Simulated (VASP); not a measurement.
Crystal: MgBr2.

```
Mg Br
1.0
     3.81000    0.00000    0.00000
    -1.90500    3.29956    0.00000
     0.00000    0.00000    6.26000
Mg Br
1 2
Direct
  0.00000 0.00000 0.00000
  0.33333 0.66667 0.25000
  0.66667 0.33333 0.75000
```

| Property | Result |
| --- | --- |
| Program | VASP 6.6.1 |
| Task | relaxation of cell and atoms |
| Functional | PBE |
| Dispersion | D3(BJ) |
| Potentials or basis | VASP PAW PBE potentials, release 64 (Mg, Br) |
| Cutoff | 600 eV |
| k mesh | 9 × 9 × 4 |
| Occupations | gaussian, width 0.02 eV |
| Spin | no spin polarisation |

At the start: pressure -1.0 GPa; volume 26.23 Å³/atom.

Q: How do energy, volume and symmetry change on relaxing?

A: Over 10 steps the energy falls by 6.5 meV/atom and the volume is 26.35 Å³/atom (+0.4 %); space group P-3m1 (No. 164, to 0.05 Å).

Step by step:
| step | energy change (eV) | largest force (eV/Å) | pressure (GPa) | volume (Å³) |
| --- | --- | --- | --- | --- |
| 1 | 0.0000 | 0.3573 | -1.01 | 78.70 |
| 2 | -0.0140 | 0.1027 | 0.30 | 76.83 |
| 3 | -0.0141 | 0.0912 | 0.37 | 76.76 |
| 4 | -0.0162 | 0.0702 | 0.24 | 77.22 |
| 5 | -0.0177 | 0.0326 | 0.02 | 78.05 |
| 6 | -0.0183 | 0.0271 | 0.02 | 78.20 |
| 7 | -0.0193 | 0.0131 | 0.02 | 78.66 |
| 8 | -0.0192 | 0.0118 | 0.04 | 79.57 |
| 9 | -0.0196 | 0.0002 | 0.02 | 79.08 |
| 10 | -0.0196 | 0.0007 | 0.02 | 79.05 |

Final structure:
```yaml
crystal:
  lattice:
    - [3.81394, 0.00000, 0.00000]
    - [-1.90697, 3.30297, 0.00000]
    - [0.00000, 0.00000, 6.27488]
  atoms:
    - { symbol: Mg, position: [0.00000, 0.00000, 0.00000] }
    - { symbol: Br, position: [0.33333, 0.66667, 0.24075] }
    - { symbol: Br, position: [0.66667, 0.33333, 0.75925] }
```

Run time: the PBE+D3(BJ) cell relaxation behind this (3 atoms in its input) took 3.1 min of wall time on one MPI rank of Intel Xeon Platinum 8488C (Sapphire Rapids). Launch command: `mpirun -np 1 vasp_std > vasp.out`. The host was shared with other jobs.
